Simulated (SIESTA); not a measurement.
ZrO2:

```xyz
12
Lattice="5.2600 0.0000 0.0000 0.0000 5.0680 0.0000 0.0000 0.0000 5.0770" Properties=species:S:1:pos:R:3 pbc="T T T"
Zr    2.7878    3.7148    1.2692
Zr    2.4722    1.3532    3.8077
Zr    0.1578    1.3532    1.2692
Zr    5.1022    3.7148    3.8077
O     3.8345    2.3465    2.5385
O     1.4255    2.7215    0.0000
O     1.2045    2.7215    2.5385
O     4.0555    2.3465    0.0000
O     4.5289    4.7234    2.0003
O     0.7311    0.3446    4.5388
O     1.8989    0.3446    2.0003
O     3.3611    4.7234    4.5388
```

Measurements of this composition are mostly on another form, of space group No. 14.

| Item | Value |
| --- | --- |
| Program | SIESTA 5.4.2 |
| Task | single point |
| Functional | PBE |
| Potentials or basis | PseudoDojo 0.4 standard (PBE files) |
| Basis | DZP (energy shift 0.003 Ry; two zetas on semicore shells) |
| Grid cutoff | 800 Ry |
| Energy shift | 0.003 Ry |
| k mesh | 5 × 5 × 5 |
| Occupations | fermi-dirac, width 0.05 eV |
| Spin | no spin polarisation |

On this cell: pressure 11.7 GPa; largest force 0.283 eV/Å; band gap on the k mesh 3.69 eV, indirect (least direct gap 3.86 eV).

The same run follows on a disturbed copy (atoms moved at random, drawn with an rms of 0.05 Å):

```
Zr O
1.0
     5.26000    0.00000    0.00000
     0.00000    5.06800    0.00000
     0.00000    0.00000    5.07700
Zr O
4 8
Direct
  0.52924 0.72866 0.24955
  0.46385 0.26709 0.75520
  0.02431 0.25583 0.25682
  0.97841 0.72715 0.75353
  0.72751 0.47333 0.49177
  0.27691 0.53879 0.00269
  0.23400 0.53045 0.50670
  0.77430 0.46971 0.00010
  0.87162 0.93111 0.40211
  0.14201 0.08546 0.90108
  0.35926 0.06738 0.39668
  0.63547 0.93957 0.89149
```

Question: What changes?

Answer: The energy moves by +22.7 meV/atom; pressure 13.1 GPa; largest force 1.887 eV/Å; band gap on the k mesh 3.69 eV, indirect (least direct gap 3.91 eV).

Forces in eV/Å, atoms in the order of the input:
```
Zr   0.028  0.921  0.210
Zr   1.192  0.225 -0.391
Zr   0.294  1.009 -0.020
Zr  -0.339  0.828  0.259
O    0.447 -0.761  0.857
O   -0.658  0.474  0.114
O   -0.387  0.345 -0.517
O   -0.171 -0.239 -0.306
O   -0.486 -0.329 -0.095
O   -1.065 -1.479 -0.488
O    0.553 -0.326  0.014
O    0.595 -0.667  0.365
```

Stress tensor (GPa, compression positive):
```
12.82 -0.58 -0.26
-0.58 13.78 -1.35
-0.26 -1.35 12.57
```

Caveats: an odd mesh through Γ misses points on the zone boundary, where band edges often lie; the basis of atomic orbitals isn't converged, which shifts pressures, moduli and gaps.

Of two timed runs behind this (PBE single point; inputs of 12 atoms), the shorter took 3.4 min of wall time and the longer 5.4 min, on one thread of Arm Neoverse V1 or Intel Xeon 6975P-C (Granite Rapids). Launch command: `siesta ZrO2.fdf > ZrO2.out 2>&1`. The hosts were shared with other jobs.
